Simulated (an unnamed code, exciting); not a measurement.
CsH: band gap by level of theory

It takes space group Pm-3m (No. 221, cubic). The conventional cell has a = 3.818 Å, b = 3.818 Å, c = 3.818 Å, α = 90.00°, β = 90.00°, γ = 90.00°. Cs (site symmetry m-3m) has 8 H at 3.31 Å as nearest neighbours. H (site symmetry m-3m) is surrounded by 8 Cs at 3.31 Å.

The cell comes from a database or a generator and needn't be the stable form of this composition.

```csv
rung,level,program and potentials,cutoff (eV),k mesh,task,spin,core time,chip,band gap (eV),notes
LDA,LDA,"unnamed code, all-electron LAPW, scalar-relativistic",-,5 × 5 × 5,band structure,off,2.7 s,Arm Neoverse V2,2.30,from the band path
GGA,PBEsol,"unnamed code, all-electron LAPW, scalar-relativistic",-,7 × 7 × 7,band structure,off,5.3 s,Arm Neoverse V1,2.45,from the band path
LDA,LDA,"unnamed code, all-electron LAPW, scalar-relativistic",-,7 × 7 × 7,band structure,off,5.8 s,Arm Neoverse V1,2.30,from the band path
LDA,LDA,"unnamed code, all-electron LAPW, relativistic spinors",-,5 × 5 × 5,band structure,"SOC, no magnetisation",20 s,Arm Neoverse V2,2.30,from the band path
hybrid,"HSE(alpha, omega)","unnamed code, PAW datasets made for the crystal",340,4 × 4 × 4,single point,off,71 s,Arm Neoverse V1,3.93,coarse mesh; 10 valence electrons an atom on average; mesh may miss the edge
hybrid,B3LYP,"unnamed code, unnamed-code PAW (files of its older set among them)",800,4 × 4 × 4,Born charges and dielectric tensor,off,79 s,AMD EPYC 9R45 Zen 5,4.18,"coarse mesh; potentials made for PBE, which the unnamed code adapts in part; 5 valence electrons an atom on average; mesh may miss the edge"
LDA,LDA,"exciting, all-electron LAPW+lo, shipped species files, valence relativity zora",-,5 × 5 × 5,band structure,"SOC, no magnetisation",-,Arm Neoverse V1,2.30,from the band path
```

Times are single runs on shared hosts and different chips, so they are rough; meshes, cutoffs and the tasks' sizes weigh on the time. Gaps are the least found on the k mesh or the band path, and a mesh can miss the band edges. Meshes differ between rows, which moves values too. All levels ran on this one cell, unrelaxed unless noted. Meshes are those of the run's cell of 2 atoms unless a note names another. Runs on faulty files, with rough fits or with known faults for this quantity aren't shown. PBE isn't shown for this crystal.

By rung: LDA 2.30; LDA with SOC 2.30; GGA 2.45; hybrid on coarse meshes 3.93 to 4.18 (eV).
